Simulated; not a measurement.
A relaxation computed with an electronic-structure code, from input to last step.

```yaml
crystal:
  lattice:
    - [2.5285, -5.971, 0.0]
    - [2.5285, 5.971, 0.0]
    - [0.0, 0.0, 4.299]
  atoms:
    - { symbol: Ba, position: [0.86, 0.14, 0.75] }
    - { symbol: Ba, position: [0.14, 0.86, 0.25] }
    - { symbol: Ge, position: [0.564, 0.436, 0.75] }
    - { symbol: Ge, position: [0.436, 0.564, 0.25] }
basis:
  ecutwfc: 420
kpoints:
  mp_grid: { grid: [10, 10, 10] }
hamiltonian:
  xc: pbesol
scf:
  occupations: { method: gaussian, width: 0.1 }
output:
  forces: true
  stress: true
  eigenvalues: true
relax:
  adjacent_minimum: "off"
  f_tol: 0.005
  max_steps: 80
  cell: { stress_tol: 0.05 }
```

```bash
dft run input.yaml --threads 1 --pin off --max-ram 2560MiB --backend cpu --events-out ev --progress --plain --runs-dir out
```

Computed with an electronic-structure code, DFT PBEsol, scalar-relativistic, plane waves, PAW.

Of 6 frames 5 are shown, positions in Å and forces in eV/Å; the SCF threshold varies from step to step. Steps run on the plane waves of an earlier cell, with a Pulay correction in the pressure. The basis is chosen afresh for the last frame, the zero of the energies, and at times for earlier ones too; energy and pressure step there, also at an unchanged geometry.

```xyz
4
Lattice="2.5285 -5.9710 0.0000 2.5285 5.9710 0.0000 0.0000 0.0000 4.2990" Properties=species:S:1:pos:R:3:forces:R:3 pbc="T T T" step=1 free_energy_over_end_meV_per_atom=4.36 pressure_GPa=-1.08
Ba    2.5285   -4.2991    3.2243    0.0000   -0.1254    0.0000
Ba    2.5285    4.2991    1.0748    0.0000    0.1254    0.0000
Ge    2.5285   -0.7643    3.2243    0.0000   -0.0141    0.0000
Ge    2.5285    0.7643    1.0748    0.0000    0.0141    0.0000
4
Lattice="2.4998 -5.9530 0.0000 2.4998 5.9530 0.0000 0.0000 0.0000 4.2420" Properties=species:S:1:pos:R:3:forces:R:3 pbc="T T T" step=2 free_energy_over_end_meV_per_atom=0.40 pressure_GPa=-0.02
Ba    2.4998   -4.3089    3.1815    0.0000    0.0166    0.0000
Ba    2.4998    4.3089    1.0605    0.0000   -0.0166    0.0000
Ge    2.4998   -0.7775    3.1815    0.0000    0.1048    0.0000
Ge    2.4998    0.7775    1.0605    0.0000   -0.1048    0.0000
4
Lattice="2.4956 -5.9571 0.0000 2.4956 5.9571 0.0000 0.0000 0.0000 4.2411" Properties=species:S:1:pos:R:3:forces:R:3 pbc="T T T" step=3 free_energy_over_end_meV_per_atom=0.03 pressure_GPa=0.05
Ba    2.4956   -4.3065    3.1808    0.0000    0.0114    0.0000
Ba    2.4956    4.3065    1.0603    0.0000   -0.0114    0.0000
Ge    2.4956   -0.7640    3.1808    0.0000   -0.0203    0.0000
Ge    2.4956    0.7640    1.0603    0.0000    0.0203    0.0000
4
Lattice="2.4934 -5.9671 0.0000 2.4934 5.9671 0.0000 0.0000 0.0000 4.2396" Properties=species:S:1:pos:R:3:forces:R:3 pbc="T T T" step=4 free_energy_over_end_meV_per_atom=-0.03 pressure_GPa=0.02
Ba    2.4934   -4.3113    3.1797    0.0000    0.0019    0.0000
Ba    2.4934    4.3113    1.0599    0.0000   -0.0019    0.0000
Ge    2.4934   -0.7658    3.1797    0.0000   -0.0040    0.0000
Ge    2.4934    0.7658    1.0599    0.0000    0.0040    0.0000
4
Lattice="2.4915 -5.9815 0.0000 2.4915 5.9815 0.0000 0.0000 0.0000 4.2383" Properties=species:S:1:pos:R:3:forces:R:3 pbc="T T T" step=6 free_energy_over_end_meV_per_atom=0.00 pressure_GPa=-0.02
Ba    2.4915   -4.3226    3.1787    0.0000    0.0047    0.0000
Ba    2.4915    4.3226    1.0596    0.0000   -0.0047    0.0000
Ge    2.4915   -0.7669    3.1787    0.0000    0.0012    0.0000
Ge    2.4915    0.7669    1.0596    0.0000   -0.0012    0.0000
```

It took 2.1 min on 1 thread of Intel(R) Xeon(R) 6975P-C (Granite Rapids), with other jobs on the host, peak memory 0.86 GiB.